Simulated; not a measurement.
**YRh: enthalpy against pressure**

YRh, Pm-3m, a = 3.417 Å. The structure is a COD entry; whether it is the stable form wasn't checked. The program: r2SCAN, PAW, 500 eV, Γ-centred 12×12×12 mesh on 2 atoms, Gaussian smearing 0.10 eV; no spin polarisation. Cell and atoms are relaxed at each pressure, and no other structure is tried, so the rows at high pressure may lie past a change of phase. y is the enthalpy over the state at zero pressure; there V0 = 19.941 Å³/atom. The pressures are the targets, met within 0.06 GPa.

```tsv
P (GPa)	y (eV/atom)
-1.0	-0.1250
0.0	0.0000
1.0	0.1239
4.0	0.4897
12.0	?
25.0	2.8583
50.0	5.3912
90.0	9.0399
```

Q: Fit y = c1 P + c2 P² + c3 P³ to the other rows, say what c1 and c2 mean, and predict the missing value.

A: Least squares on the rows shown. y = 0.12260 P − 0.00035792 P² + 1.2420×10⁻⁶ P³. Since dH/dP = V, c1 is V0: 0.12260 eV/GPa × 160.2 = 19.641 Å³ against 19.941; c2 = −V0/(2B0) gives B0 = 171 GPa, where a Birch–Murnaghan fit to the volumes of the same runs (not shown) gives 117 GPa: a cubic over this range folds the higher terms into c2. At P = 12.0 the fit asked for gives 1.4218 eV/atom. The run gave 1.4275 eV/atom, so the fit is 0.0057 eV/atom too low, 0.062 % of the span of the series, against an rms of 0.0025 eV/atom on the fitted rows. With a term in P⁴ added, a fit to the same known rows predicts 1.4279 eV/atom, so most of the miss is curvature that the known rows already hold.

The mesh isn't the same in all rows (12×12×12, 14×14×14).

Run times: 8 of the runs behind this (inputs of 2 atoms) needed 18 to 49 s of wall time each (median 37 s), on one thread of Arm Neoverse V1 or Arm Neoverse V2. For example: r2SCAN cell relaxation, 33 s. Launch command: `dft run input.yaml --threads 1 --pin off --max-ram 2560MiB --backend cpu --events-out ev --progress --plain --runs-dir out`. The hosts were shared, so the times are rough. The program was a development build.
